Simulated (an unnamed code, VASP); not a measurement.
# TaSeS in two plane-wave programs

One calculation is typed for both programs; each brings its own data sets and cutoff. How far apart do they land?

Method: plane waves, with VASP 6.6.1 beside it; single point at PBEsol, single point at LDA and single point at r2SCAN, in the unnamed code.

### Step 1. Set-up

The cell holds 6 atoms: 2 S, 2 Ta and 2 Se. Its edges and angles: a = 3.433 Å, b = 3.433 Å, c = 24.610 Å, α = 90.0°, β = 90.0°, γ = 120.0°. It derives from TaSeS. As first built, before any earlier steps moved the atoms (in the runner's words): kind sheets cut from a layered crystal; sheets 2. Vacuum lies along c.

Coordinates:

```cif
data_structure
_symmetry_space_group_name_H-M 'P 1'
_symmetry_Int_Tables_number 1
_cell_length_a 3.4333
_cell_length_b 3.4333
_cell_length_c 24.6101
_cell_angle_alpha 90.000
_cell_angle_beta 90.000
_cell_angle_gamma 120.000
_cell_volume 251.23
loop_
_atom_site_label
_atom_site_type_symbol
_atom_site_fract_x
_atom_site_fract_y
_atom_site_fract_z
_atom_site_occupancy
S1 S 0.33333 0.66667 0.69525 1
S2 S 0.33333 0.66667 0.43519 1
Ta3 Ta 0.00000 0.00000 0.63416 1
Ta4 Ta 0.00000 0.00000 0.37411 1
Se5 Se 0.66667 0.33333 0.56481 1
Se6 Se 0.66667 0.33333 0.30475 1
```

### Step 2. VASP: single point, PBEsol

With cell and atoms fixed, the geometry can't cause a difference; cores, projectors, grids and the points listed under the comparison can.

Lines of VASP's logs that name or quote its potential files are left out.

INCAR reads:

```
SYSTEM = TaSeS
PREC = Normal
ENCUT = 350
EDIFF = 1E-06
NELM = 120
ISMEAR = 0
SIGMA = 0.05
LREAL = .FALSE.
ALGO = Normal
GGA = PS
NBANDS = 23
LORBIT = 11
LWAVE = .FALSE.
LCHARG = .FALSE.
KPAR = 4
IDIPOL = 3
LDIPOL = .TRUE.
DIPOL = 0.5 0.5 0.501
LVHAR = .TRUE.
LVACPOTAV = .TRUE.
```

POSCAR reads:

```
TaSeS
1.0
    3.4333277680      0.0000000000      0.0000000000
   -1.7166638840      2.9733490670      0.0000000000
    0.0000000000      0.0000000000     24.6100817206
S Ta Se
2 2 2
Direct
    0.3333333330      0.6666666670      0.6952468470
    0.3333333330      0.6666666670      0.4351928550
    0.0000000000      0.0000000000      0.6341606840
    0.0000000000      0.0000000000      0.3741066920
    0.6666666670      0.3333333330      0.5648071450
    0.6666666670      0.3333333330      0.3047531530
```

KPOINTS reads:

```
Automatic mesh
0
Gamma
12 12 1
0 0 0
```

The projector-augmented-wave data sets are S, Ta and Se (PBE family, release 64).

The run is started by

```
$ mpirun -np 4 vasp_std
```

Numbers of over 12 decimals in the logs are rounded to 6 here.

Log:

```text
[banner, memory and clock lines left out]
running    4 mpi-ranks, on    1 nodes
 distrk:  each k-point on    1 cores,    4 groups
 distr:  one band on    1 cores,    1 groups

 POSCAR found type information on POSCAR S TaSe
 POSCAR found :  3 types and       6 ions
|                                                                             |
|               ----> ADVICE to this user running VASP <----                  |
|                                                                             |
|     You enforced a specific xc type in the INCAR file but a different       |
|     [... a line on the potential file left out ...]
|     I HOPE YOU KNOW WHAT YOU ARE DOING!                                     |
|                                                                             |

 LDA part: xc-table for (Slater+PW92), standard interpolation
 POSCAR, INCAR and KPOINTS ok, starting setup
 FFT: planning ... GRIDC
 FFT: planning ... GRID_SOFT
 FFT: planning ... GRID
 WAVECAR not read
 entering main loop
       N       E                     dE             d eps       ncg     rms          rms(c)
DAV:   1     0.183059843254E+03    0.18306E+03   -0.10415E+04   874   0.852E+02
DAV:   2    -0.275538468382E+02   -0.21061E+03   -0.20374E+03  1268   0.188E+02
DAV:   3    -0.494095217052E+02   -0.21856E+02   -0.21497E+02  1126   0.695E+01
DAV:   4    -0.500380942093E+02   -0.62857E+00   -0.62384E+00  1183   0.135E+01
DAV:   5    -0.500586142631E+02   -0.20520E-01   -0.20508E-01  1210   0.232E+00    0.238E+01
DAV:   6    -0.475741763557E+02    0.24844E+01   -0.95324E+00  1056   0.124E+01    0.123E+01
DAV:   7    -0.473079496085E+02    0.26623E+00   -0.29646E+00  1160   0.789E+00    0.345E+00
DAV:   8    -0.488720872205E+02   -0.15641E+01   -0.13973E+01  1385   0.111E+01    0.412E+00
DAV:   9    -0.471719257836E+02    0.17002E+01   -0.33009E+00  1477   0.902E+00    0.855E-01
DAV:  10    -0.471693200589E+02    0.26057E-02   -0.34082E-01  1130   0.240E+00    0.481E-01
DAV:  11    -0.471682240387E+02    0.10960E-02   -0.31562E-02  1140   0.823E-01    0.278E-01
DAV:  12    -0.471677921816E+02    0.43186E-03   -0.34861E-03  1240   0.296E-01    0.165E-01
DAV:  13    -0.471674791202E+02    0.31306E-03   -0.30717E-03  1204   0.209E-01    0.792E-02
DAV:  14    -0.471673619830E+02    0.11714E-03   -0.52888E-04  1205   0.910E-02    0.431E-02
[...]
DAV:  20    -0.471675337472E+02   -0.18652E-04   -0.16754E-06   884   0.528E-03    0.245E-03
DAV:  21    -0.471675551227E+02   -0.21375E-04   -0.40381E-06   988   0.580E-03    0.202E-03
DAV:  22    -0.471675845793E+02   -0.29457E-04   -0.20580E-06   877   0.438E-03    0.145E-03
DAV:  23    -0.471675971338E+02   -0.12554E-04   -0.56662E-07   868   0.227E-03    0.899E-04
DAV:  24    -0.471676058962E+02   -0.87624E-05   -0.41462E-07   861   0.167E-03    0.457E-04
DAV:  25    -0.471676087780E+02   -0.28819E-05   -0.12116E-07   836   0.104E-03    0.301E-04
DAV:  26    -0.471676100614E+02   -0.12834E-05   -0.70887E-08   829   0.736E-04    0.188E-04
DAV:  27    -0.471676105270E+02   -0.46558E-06   -0.33414E-08   822   0.504E-04
|                                                                             |
|           W    W    AA    RRRRR   N    N  II  N    N   GGGG   !!!           |
|           W    W   A  A   R    R  NN   N  II  NN   N  G    G  !!!           |
|           W    W  A    A  R    R  N N  N  II  N N  N  G       !!!           |
|           W WW W  AAAAAA  RRRRR   N  N N  II  N  N N  G  GGG   !            |
|           WW  WW  A    A  R   R   N   NN  II  N   NN  G    G                |
|           W    W  A    A  R    R  N    N  II  N    N   GGGG   !!!           |
|                                                                             |
|     Did not find any points to average over, which means that no vacuum     |
|     field-free region was found. Please increase the size of  your cell     |
|     in the dimension of the dipole correction to obtain accurate            |
|     workfunction values.                                                    |
|                                                                             |

   1 F= -.47167611E+02 E0= -.47166046E+02  d E =-.312972E-02
```

From OUTCAR (step 2):

```text
ion  position               nearest neighbor table
   1  0.333  0.667  0.695-   3 2.49   3 2.49   3 2.49
   2  0.333  0.667  0.435-   4 2.49   4 2.49   4 2.49
   3  0.000  0.000  0.634-   1 2.49   1 2.49   1 2.49   5 2.62   5 2.62   5 2.62
   4  0.000  0.000  0.374-   2 2.49   2 2.49   2 2.49   6 2.62   6 2.62   6 2.62
   5  0.667  0.333  0.565-   3 2.62   3 2.62   3 2.62
   6  0.667  0.333  0.305-   4 2.62   4 2.62   4 2.62

  LATTYP: Found a hexagonal cell.
 ALAT       =     3.4333277680
 C/A-ratio  =     7.1679965863

 Subroutine GETGRP returns: Found  6 space group operations
 (whereof  6 operations were pure point group operations)

The static configuration has the point symmetry C_3v.

 Found     19 irreducible k-points:

   k-points           NKPTS =     19   k-points in BZ     NKDIM =     19   number of bands    NBANDS=     23

   dimension x,y,z NGX =    16 NGY =   16 NGZ =  120
   dimension x,y,z NGXF=    32 NGYF=   32 NGZF=  240

   ENCUT  =  350.0 eV  25.72 Ry    5.07 a.u.   5.24  5.24 37.54*2*pi/ulx,y,z

   NELECT =      34.0000    total number of electrons

 k-points in reciprocal lattice and weights: Automatic mesh
   0.00000000  0.00000000  0.00000000       0.007
   0.08333333  0.00000000  0.00000000       0.042
   0.16666667  0.00000000  0.00000000       0.042
   0.25000000  0.00000000  0.00000000       0.042
   0.33333333  0.00000000  0.00000000       0.042
   0.41666667  0.00000000  0.00000000       0.042
   0.50000000  0.00000000  0.00000000       0.021
   0.08333333  0.08333333  0.00000000       0.042
   0.16666667  0.08333333  0.00000000       0.083
[...]
0.33333333  0.25000000  0.00000000       0.083
   0.33333333  0.33333333  0.00000000       0.014

 dipolmoment           0.000000      0.000000      0.022311 electrons x Angstroem

 average (electrostatic) potential at core
       1 -91.8423       2 -91.9177       3 -42.3169       4 -42.3123       5 -58.3342
       6 -58.3197

 E-fermi :   0.0039

 k-point     1 :       0.0000    0.0000    0.0000
  band No.  band energies     occupation
    ...
     12      -2.0759      2.00000
     13      -0.3044      2.00000
     14      -0.3044      2.00000
     15      -0.2473      2.00000
     16      -0.2473      2.00000
     17       0.1340      0.00023
     18       0.1340      0.00023
     19       0.1432      0.00008
     20       0.1457      0.00006
     21       0.1457      0.00006
    ...

 k-point     2 :       0.0833    0.0000    0.0000
  band No.  band energies     occupation
    ...
     12      -1.9003      2.00000
     13      -1.2274      2.00000
     14      -1.1708      2.00000
     15      -0.7942      2.00000
     16      -0.7432      2.00000
     17       0.0775      0.03740
     18       0.2034      0.00000
     19       0.6144      0.00000
     20       0.6334      0.00000
     21       0.6539      0.00000
    ...

 k-point     3 :       0.1667    0.0000    0.0000
  band No.  band energies     occupation
    ...
     14      -1.6916      2.00000
     15      -1.3193      2.00000
     16      -1.2648      2.00000
     17      -0.1597      2.00000
     18      -0.0536      1.89606
     19       0.9634      0.00000
     20       1.1781      0.00000
     21       1.2116      0.00000
     22       1.3844      0.00000
     23       3.0697      0.00000

  Total       -3.8943440     -3.8943440     -3.5903160      0.0000000      0.0000000      0.0000000
  in kB      -24.8353725    -24.8353725    -22.8964966      0.0000000      0.0000000      0.0000000
  external PRESSURE =     -24.1890805 kB  Pullay stress =       0.0000000 kB

  energy-cutoff  :      350.00
  volume of cell :      251.23
      direct lattice vectors                 reciprocal lattice vectors
     3.433327768  0.000000000  0.000000000     0.291262608  0.168160545  0.000000000
    -1.716663884  2.973349067  0.000000000     0.000000000  0.336321090  0.000000000
     0.000000000  0.000000000 24.610081721     0.000000000  0.000000000  0.040633754

 POSITION                                       TOTAL-FORCE (eV/Angst)
 -----------------------------------------------------------------------------------
     -0.00000      1.98223     17.11008         0.000000      0.000000     -0.505761
     -0.00000      1.98223     10.71013         0.000000     -0.000000     -0.459105
      0.00000      0.00000     15.60675        -0.000000      0.000000     -0.037744
      0.00000      0.00000      9.20680         0.000000      0.000000      0.001470
      1.71666      0.99112     13.89995        -0.000000      0.000000      0.489767
      1.71666      0.99112      7.50000        -0.000000      0.000000      0.511373
 -----------------------------------------------------------------------------------
    total drift:                               -0.000007     -0.000029     -0.000086

  FREE ENERGIE OF THE ION-ELECTRON SYSTEM (eV)
  ---------------------------------------------------
  free  energy   TOTEN  =       -47.1676105270 eV

  energy  without entropy=      -47.1644808077  energy(sigma->0) =      -47.16604567

 vacuum level on the upper side and lower side of the slab         5.113         4.718

 total charge
# of ion       s       p       d       tot
------------------------------------------
    1        1.347   2.344   0.000   3.691
    2        1.346   2.342   0.000   3.688
    3        0.552   0.758   3.211   4.521
    4        0.551   0.755   3.218   4.524
    5        1.477   2.330   0.053   3.860
    6        1.475   2.340   0.051   3.867
--------------------------------------------------
tot          6.748  10.869   6.533  24.150

[... 3 further parts left out ...]
```

### Step 3. The unnamed code: single point, PBEsol

The unnamed code runs on its default PAW (the set named soft_2) files.

The same cell, functional, mesh and smearing now go to the unnamed code, which takes its cutoff from its data sets.

input.yaml reads:

```yaml
crystal:
  lattice:
    - [3.433327768, 0.0, 0.0]
    - [-1.716663884, 2.973349067, 0.0]
    - [0.0, 0.0, 24.6100817206]
  atoms:
    - { symbol: S, position: [0.333333333, 0.666666667, 0.695246847] }
    - { symbol: S, position: [0.333333333, 0.666666667, 0.435192855] }
    - { symbol: Ta, position: [0.0, 0.0, 0.634160684] }
    - { symbol: Ta, position: [0.0, 0.0, 0.374106692] }
    - { symbol: Se, position: [0.666666667, 0.333333333, 0.564807145] }
    - { symbol: Se, position: [0.666666667, 0.333333333, 0.304753153] }
hamiltonian:
  xc: pbesol
  pseudopotentials: { kind: paw }
kpoints:
  mp_grid: { grid: [12, 12, 1] }
scf:
  occupations: { method: gaussian, width: 0.05 }
  n_extra_bands: 5
efield:
  axis: 3
  dipole_correction: true
  ramp_width: 0.04
output:
  forces: true
  eigenvalues: true
```

The run is started by

```
$ dft run input.yaml --threads 4 --pin off --max-ram 9216MiB --backend cpu --events-out ev --progress --plain --runs-dir out
```

Log:

```text
scf.n_extra_bands = 5 over 35 filled bands (N_el = 70.0): the run solves 40 bands
Engine: dft, x86_64-unknown-linux-gnu
Pseudopotentials: kind: paw
Pseudopotential: S, paw, valence charge 6, recommended cutoff 420 eV (normal), S.paw
Pseudopotential: Ta, paw, valence charge 13, recommended cutoff 420 eV (normal), Ta.paw
Pseudopotential: Se, paw, valence charge 16, recommended cutoff 420 eV (normal), Se.paw
Functional definition: PBEsol
  exchange = pbesol_x
  correlation = pbesol_c
Crystal: 6 atoms, lattice volume = 251.232 Å³
Basis set: ecut = 420 eV, 4871 PW (Γ), exchange–correlation on 48×48×360 points (8 copies of the dense FFT grid, shifted against one another)
Bands: 40, of which v1, the nominal top of the filled ones, is band 35 counted from 1 (34 counted from 0)
Symmetry: 6 space group operations
Space group: P3m1 (ITA 156), of the structure as read, at distance tolerance 6.3e-5 Å
k-points: 19 of 144 (time reversal used)
Non-local potential: S, projectors of the file, l = 0: 2, l = 1: 2, l = 2: 2
Non-local potential: Ta, projectors of the file, l = 0: 3, l = 1: 2, l = 2: 2, l = 3: 1
Non-local potential: Se, projectors of the file, l = 0: 2, l = 1: 2, l = 2: 3, l = 3: 1
PAW form: soft (Blöchl's): semilocal exchange-correlation on the pseudo side does not see the compensation charge
PAW frozen core: S, regenerated for the run's functional, and the local potential with it (the file was generated under x = pbe(κ = 0.804, μ = 0.219515), c = pbe(β = 0.066725))
PAW frozen core: Ta, regenerated for the run's functional, and the local potential with it (the file was generated under x = pbe(κ = 0.804, μ = 0.219515), c = pbe(β = 0.066725))
PAW frozen core: Se, regenerated for the run's functional, and the local potential with it (the file was generated under x = pbe(κ = 0.804, μ = 0.219515), c = pbe(β = 0.066725))
PAW one-centre angular grid: S, 110 points (default); XC on 64 Gauss nodes
PAW one-centre angular grid: Ta, 590 points (default); XC on 64 Gauss nodes
PAW one-centre angular grid: Se, 590 points (default); XC on 64 Gauss nodes
Initial density: superposition of atomic densities (neutral atoms: chi_scale 0, normalization atom), corrected by the library's trained network
Initial wavefunctions: pseudopotential atomic-orbital guess
Functional: x = pbesol(κ = 0.804, μ = 0.123457), c = pbesol(β = 0.046)
SCF iter   1: F=—  HF=-32236.817161 eV  |F-HF|=—  |Δ(HF+E_count)|=         —  Δρ=5.33e-3  dr2=1.61e0  ethr=1.77e-3  p=-0.058 e·Å  D=-4.14e-2 V/Å  ΔV_dip=1.02 eV  dr2_dipole=8.97e-1  V_vac-E_F(+/−)=5.74/4.72 eV  ⟨swp⟩=7.8  Hψ=3067  notcnv=0
efield: sawtooth ramp at fractional position 0.9800 (placed from the atoms, in the widest stretch of the axis that holds none; the zero of the levels goes with the place), width 0.0400; the density the first Hamiltonian is built on has a dipole p = -0.058 e·Å; the dipole correction subtracts the counter field D = -4.14e-2 V/Å, which shifts the + side's vacuum level by +1.02 eV against the − side's; the planar-averaged density in the ramp window peaks in size at 5.2e-5 e/Å³
preconditioner: auto → LDOS  [metal: Δε(μ)=0.004 eV  Ē_g=7.234 eV  σ=0.050 eV  W_gap=0.04  n_scr=46 (ndim 8)  ℏωp=13.7 eV  f_vac=0.484  D(μ)=4.89/eV (n_scr^D=14)  β→1.0]
SCF iter   2: F=—  HF=-32236.778416 eV  |F-HF|=—  |Δ(HF+E_count)|=   3.87e-2  Δρ=2.19e-3  dr2=2.74e-1  ethr=1.77e-3  p=-0.032 e·Å  D=-2.34e-2 V/Å  ΔV_dip=0.58 eV  dr2_dipole=1.42e-1  V_vac-E_F(+/−)=5.24/4.66 eV  ⟨swp⟩=1.0  Hψ=912  notcnv=0
SCF iter   3: F=—  HF=-32236.772975 eV  |F-HF|=—  |Δ(HF+E_count)|=   5.44e-3  Δρ=1.17e-3  dr2=6.50e-3  ethr=3.91e-4  p=-0.023 e·Å  D=-1.67e-2 V/Å  ΔV_dip=0.41 eV  dr2_dipole=1.17e-3  V_vac-E_F(+/−)=5.10/4.69 eV  ⟨swp⟩=1.7  Hψ=820  notcnv=0  defer=5
SCF iter   4: F=—  HF=-32236.770693 eV  |F-HF|=—  |Δ(HF+E_count)|=   2.28e-3  Δρ=2.37e-4  dr2=1.60e-4  ethr=9.28e-6  p=-0.023 e·Å  D=-1.65e-2 V/Å  ΔV_dip=0.41 eV  dr2_dipole=6.87e-7  V_vac-E_F(+/−)=5.11/4.70 eV  ⟨swp⟩=2.6  Hψ=1425  notcnv=0  defer=8
SCF iter   5: F=—  HF=-32236.770658 eV  |F-HF|=—  |Δ(HF+E_count)|=   3.44e-5  Δρ=5.84e-5  dr2=9.38e-6  ethr=2.29e-7  p=-0.023 e·Å  D=-1.65e-2 V/Å  ΔV_dip=0.41 eV  dr2_dipole=9.40e-7  V_vac-E_F(+/−)=5.11/4.70 eV  ⟨swp⟩=2.6  Hψ=1433  notcnv=0  defer=8
SCF iter   6: F=—  HF=-32236.770543 eV  |F-HF|=—  |Δ(HF+E_count)|=   1.15e-4  Δρ=1.43e-5  dr2=9.87e-7  ethr=1.34e-8  p=-0.023 e·Å  D=-1.66e-2 V/Å  ΔV_dip=0.41 eV  dr2_dipole=3.61e-7  V_vac-E_F(+/−)=5.11/4.70 eV  ⟨swp⟩=2.6  Hψ=1414  notcnv=0  defer=8
SCF iter   7: F=-32236.770544 eV  HF=-32236.770544 eV  |F-HF|=4.08e-8  |Δ(HF+E_count)|=   5.95e-7  Δρ=4.41e-6  dr2=7.08e-8  ethr=1.43e-10  p=-0.023 e·Å  D=-1.66e-2 V/Å  ΔV_dip=0.41 eV  dr2_dipole=1.05e-8  V_vac-E_F(+/−)=5.11/4.70 eV  ⟨swp⟩=7.9  Hψ=3963  notcnv=0
SCF 1 converged in 7 iterations: F = -32236.770544 eV  dr2 = 7.08e-8
  greatest PAW one-centre occupation: 1.000 electrons in one spin orbital (limit 2), on the Se atom at site 4 (counted from 0), in its partial waves of l = 2
SCF converged after 7 iterations
Free energy (F): -32236.770544 eV
Harris-Foulkes:  -32236.770544 eV  (|F-HF|=4.08e-8)
Internal energy: -32236.767333 eV  (E = F + TS)
E sigma→0 (E₀):  -32236.768938 eV
Entropy (-TS):   -0.003211 eV (-0.535 meV/atom)
Fermi energy:    2.968542 eV
Dipole field:    D = -0.016463 V/Å  (p = -0.022857 e·Å, saw-weighted, corrected)
Work function:   Φ+ = 5.1089 eV   Φ− = 4.7038 eV
Levels:          The Fermi level and band energies are counted from a zero that moves with the ramp; work functions are not
--- Per-component energies (eV) ---
  E_band       = -1644.771302
  E_kinetic    = 1178.859902
  E_local      = -54957.302897  (includes V_loc(G=0)·N_el)
  E_nonlocal   = -1094.846515
  E_hartree    = 26905.214101
  E_xc         = -831.848588
  E_vxc        = -777.123998  (∫ρ·V_xc dr)
  E_paw        = -21448.526801  (= ΣΔE_a)
  E_vpaw       = 195.698911  (= ΣTr[D̂ρ^β])
  E_aug_tail   = -0.000864  (compensation charges beyond the density's cutoff)
  E_efield     = 0.000188  (sawtooth field / dipole correction)
  E_vefield    = -0.484552  (∫n·V_field dr)
  E_ewald      = 18009.116049
  E_core_change = 2.568092  (= ΣΔE_core)
  E_smearing   = -0.003211  (= −TS)
  E_closure    = -0.000000  (closes the sum)
  Σ components = -32236.770544   (vs F -32236.770544, Δ=0.00e0)
--- Forces (eV/Å), atoms counted from 1 ---
  atom   1  S      0.00000000     0.00000000    -0.49257592
  atom   2  S      0.00000000     0.00000000    -0.44611272
  atom   3  Ta     0.00000000    -0.00000000    -0.04080703
  atom   4  Ta     0.00000000    -0.00000000    -0.00120786
  atom   5  Se     0.00000000     0.00000000     0.47913976
  atom   6  Se     0.00000000     0.00000000     0.50151300
  max |Σ_I F_I| component: 5.08e-5 eV/Å
--- Band table (eV; the first three rows and the last of 19) ---
  k-point 0: bands = [... 31 lower, 2.6411, 2.6979, 2.6979, 3.1063, 3.1063, 3.1112, 3.1179, 3.1179, ... 1 higher]
  k-point 1: bands = [... 31 lower, 1.7818, 2.1595, 2.2108, 3.0469, 3.1729, 3.5770, 3.5989, 3.6190, ... 1 higher]
  k-point 2: bands = [... 31 lower, 1.2586, 1.6357, 1.6904, 2.8087, 2.9145, 3.9269, 4.1467, 4.1796, ... 1 higher]
  k-point 18: bands = [... 31 lower, -0.4593, -0.4151, -0.3350, 4.2774, 4.2894, 4.3023, 4.3158, 4.5385, ... 1 higher]
```

It took 3 s on 4 threads of Intel Xeon Platinum 8375C at 2.90GHz (Ice Lake), shared host; peak memory 0.67 GiB.

The column dr2 measures how far the density is from self-consistency, as an energy; F and HF (Harris–Foulkes) agree once it is small.

### Step 4. Side by side

Known differences besides the potentials themselves: the data sets hold 70 valence electrons in the unnamed code (default PAW (the set named soft_2) files) and 34 in VASP; the cutoff is 420 eV in the unnamed code and 350 eV in VASP (PREC = Normal); the unnamed code makes its cores anew for this functional, VASP keeps those of its PBE data sets; VASP leaves aspherical gradient terms in its spheres out (LASPH is not set), the unnamed code keeps them. Total energies have different zeros and are not compared.

Compared:

```
                                   quantity  unnamed  VASP  difference
 work function, lower of the two faces (eV)    4.70  4.71       -0.01
work function, higher of the two faces (eV)    5.11  5.11        0.00
```

Forces (eV/Å; atoms numbered as in POSCAR):

```
atom       unnamed x, y, z          VASP x, y, z
  S1  0.000, 0.000, -0.493  0.000, 0.000, -0.506
  S2  0.000, 0.000, -0.446  0.000, 0.000, -0.459
 Ta3  0.000, 0.000, -0.041  0.000, 0.000, -0.038
 Ta4  0.000, 0.000, -0.001   0.000, 0.000, 0.001
 Se5   0.000, 0.000, 0.479   0.000, 0.000, 0.490
 Se6   0.000, 0.000, 0.502   0.000, 0.000, 0.511
```

The forces differ by 5.6 meV/Å r.m.s., which is 2.4 % of the r.m.s. force of 0.23 eV/Å (both taken over all components). VASP's log warns that it found no field-free region in the vacuum, so its work functions are uncertain.

(Continued in part 2 of 2.)

[Lines on the potential files, build, host, timing and source positions are cut from VASP's logs without a mark.]

[Logs are printed without paths, hosts, clocks, repeated set-up lines and the standing remarks that a program may print on its own settings, such as how far it seeks lower states.]

[Hosts, paths, dates, database ids (printed as entryN), source tags and the programs' standing remarks are cut or masked in the printed files.]
